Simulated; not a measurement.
## Formation energy of CrAu4

Method: PBE with spin–orbit coupling; two-component spinors; PAW, 420 eV, 8×8×8 k-mesh, Gaussian smearing of 0.05 eV; PAW files: the program's generated set soft_2.

The chain of runs began from a structure of the Materials Project database, expanded in volume; all values here are this work's own. Such entries can be computed or ordered models and not known phases.

The structure is tetragonal, space group I4/m (No. 87). The conventional cell has a = 6.509 Å, b = 6.509 Å, c = 4.063 Å, α = 90.00°, β = 90.00°, γ = 90.00°. Around Au (site symmetry m) lie 9 Au at 2.86 to 2.97 Å and 3 Cr at 2.88 to 2.91 Å. Cr (site symmetry 4/m) has 12 Au at 2.88 to 2.91 Å as nearest neighbours. (Shells end 15 % past the nearest neighbour.)

The elements were computed in their standard states with the same datasets, cutoff and functional. The compound's run is ferromagnetic, with site spin moments Cr 3.17 μB. Total energies depend on the potentials used, so only differences within one code and one set of settings carry meaning.

Energy of the relaxed cell (5 atoms, smearing extrapolated to zero): -56124.983 eV. Elements, in eV/atom: Au -13186.806, Cr -3377.855.

**Question.** What is the formation energy?

**Answer.** [-56124.983 − (4 × -13186.806 + 1 × -3377.855)] / 5 = 0.02 eV/atom, or 2 kJ per mole of atoms.

The value is for 0 K, without zero-point energy. A positive value means that this structure is unstable even against the elements at this level.

Site moments are of spin, integrated over Gaussian weights of 0.5 Å, which gives about a tenth less on f atoms than spheres do. Only parallel moments were tried, so the real magnetic order may be another.

Run time: the run behind this (5 atoms in its input, 3 SCF iterations) took 8 min of wall time on 4 threads of Arm Neoverse V2, with a peak memory of 3.5 GiB. The command was `dft run input.yaml --threads 4 --pin off --max-ram 7168MiB --backend cpu --events-out ev --progress --plain --runs-dir out`. The host was shared with other jobs. The program was a development build.
